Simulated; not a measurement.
**CdAu: enthalpy against pressure**

CdAu, Pm-3m, a = 3.317 Å. The structure is a COD entry; whether it is the stable form wasn't checked. The program: PBEsol, PAW, 420 eV, Γ-centred 12×12×12 mesh on 2 atoms, Gaussian smearing 0.10 eV; no spin polarisation. Cell and atoms are relaxed at each pressure, and no other structure is tried, so the rows at high pressure may lie past a change of phase. y is the enthalpy over the state at zero pressure; there V0 = 18.255 Å³/atom. The pressures are the targets, met within 0.02 GPa.

| P (GPa) | y (eV/atom) |
| --- | --- |
| -2.0 | -0.2299 |
| 0.0 | 0.0000 |
| 2.0 | 0.2260 |
| 5.0 | ? |
| 10.0 | 1.0979 |
| 20.0 | 2.1324 |
| 40.0 | 4.0737 |

Fit y = c1 P + c2 P² + c3 P³ to the other rows, say what c1 and c2 mean, and predict the missing value.

Least squares on the rows shown. y = 0.11368 P − 0.00041146 P² + 2.8876×10⁻⁶ P³. Since dH/dP = V, c1 is V0: 0.11368 eV/GPa × 160.2 = 18.212 Å³ against 18.255; c2 = −V0/(2B0) gives B0 = 138 GPa, where a Birch–Murnaghan fit to the volumes of the same runs (not shown) gives 117 GPa: a cubic over this range folds the higher terms into c2. At P = 5.0 the fit asked for gives 0.5585 eV/atom. The run gave 0.5585 eV/atom, the same to the digits shown.

The mesh isn't the same in all rows (12×12×12, 14×14×14). Spin–orbit coupling is left out, which can shift energies with elements as heavy as these.

Time and hardware: 7 of the runs behind this (inputs of 2 atoms) took 14 to 20 s of wall time each (median 15 s), on one thread of Arm Neoverse V1. Of these: PBEsol cell relaxation, 20 s. Launch command: `dft run input.yaml --threads 1 --pin off --max-ram 2560MiB --backend cpu --events-out ev --progress --plain --runs-dir out`. The hosts were shared with other jobs. The program was a development build.
